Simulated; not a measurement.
# YIn3: properties at the relaxed cell

One table from this session's results is given with a row withheld; the runs are named, their logs left out.

Program: an electronic-structure code. Level of theory: DFT r2SCAN, scalar-relativistic, plane waves, PAW. These are calculated values, not measurements.

1 further run of the same task is left out (set aside as unsound or not needed).

### The structure to begin with

Symmetry: Pm-3m, No. 221, cubic system. Conventional cell: a = 4.614 Å, b = 4.614 Å, c = 4.614 Å, α = 90.00°, β = 90.00°, γ = 90.00°. Y (site symmetry m-3m) has 12 In at 3.26 Å in its first shell of neighbours. In (site symmetry 4/mmm) has 4 Y at 3.26 Å and 8 In at 3.26 Å in its first shell of neighbours.

Structure file:

```xyz
4
Lattice="4.6139 0.0000 0.0000 0.0000 4.6139 0.0000 0.0000 0.0000 4.6139" Properties=species:S:1:pos:R:3 pbc="T T T"
Y     0.0000    0.0000    0.0000
In    0.0000    2.3070    2.3070
In    2.3070    0.0000    2.3070
In    2.3070    2.3070    0.0000
```

It is the result of an earlier relaxation at this level (volume 24.56 Å³/atom; gap on the mesh: none (metal)).

The first run:

Input file input.yaml:

```yaml
crystal:
  lattice:
    - [4.6139226597, 0.0, 0.0]
    - [0.0, 4.6139226597, 0.0]
    - [0.0, 0.0, 4.6139226597]
  atoms:
    - { symbol: "Y", position: [0.0, 0.0, 0.0] }
    - { symbol: In, position: [0.0, 0.5, 0.5] }
    - { symbol: In, position: [0.5, 0.0, 0.5] }
    - { symbol: In, position: [0.5, 0.5, 0.0] }
basis:
  ecutwfc: 500
kpoints:
  mp_grid: { grid: [10, 10, 10] }
  band_path:
    path:
      - [[0.0, 0.0, 0.0], [0.0, 0.5, 0.0], [0.5, 0.5, 0.0], [0.0, 0.0, 0.0], [0.5, 0.5, 0.5], [0.0, 0.5, 0.0]]
      - [[0.5, 0.5, 0.5], [0.5, 0.5, 0.0]]
    npoints: 14
hamiltonian:
  xc: r2scan
scf:
  occupations: { method: gaussian, width: 0.1 }
  n_extra_bands: 10
output:
  forces: true
  stress: true
  eigenvalues: true
  populations: true
  dos: { projected: true, de: 0.02, nscf_kmesh: { grid: [15, 15, 15] } }
  bader: true
  write_density: true
  write_potential: true
  elf: true
  volumetric_format: npy
```

The run is started by

```bash
dft run input.yaml --threads 1 --pin off --max-ram 2560MiB --backend cpu --events-out ev --progress --plain --runs-dir out
```

Among the steps run: Bands, states and charges; The cell as listed, for comparison; Point at V/V0 = 0.97; Point at V/V0 = 1.03; Volume × 0.94; Point at V/V0 = 1.06; Volume × 0.91; Point at V/V0 = 1.10; Point at V/V0 = 0.88.

One of the session's tables, all rows but one given; the rest of the session is left out.

It belongs to the step «Energy against volume». 

```
volume (Å³/atom)  energy above the lowest point (meV/atom)  pressure (GPa)
          21.609                                      84.6           10.45
          22.346                                      44.5            7.12
          23.082                                         ?               ?
          23.819                                       4.3            1.98
          24.556                                       0.0            0.00
          25.292                                       4.0           -1.68
          26.029                                      15.2           -3.10
          27.011                                      39.1           -4.65
```

**Question.** Estimate the row for volume (Å³/atom) = 23.082.

Worked estimate for «energy above the lowest point (meV/atom)». A straight line through the neighbours (22.346, 44.5) and (23.819, 4.3) gives 44.5 + (4.3 − 44.5) × (23.082 − 22.346) / (23.819 − 22.346) = 24.4; a parabola fitted to 4 rows on both sides gives 18.5.

The run gave: energy above the lowest point (meV/atom): 18.5; pressure (GPa): 4.32. In «energy above the lowest point (meV/atom)» the line misses by +5.9 and the parabola by 0.0.

Wall times with 4 atoms in the input, where recorded: r2SCAN single point (9 runs), 16 to 69 s each; r2SCAN cell relaxation, 65 s. They ran on one thread of AMD EPYC 7R43 (Zen 3) or Arm Neoverse V2. This isn't a like-for-like benchmark. The hosts were shared, and the program was a development build.
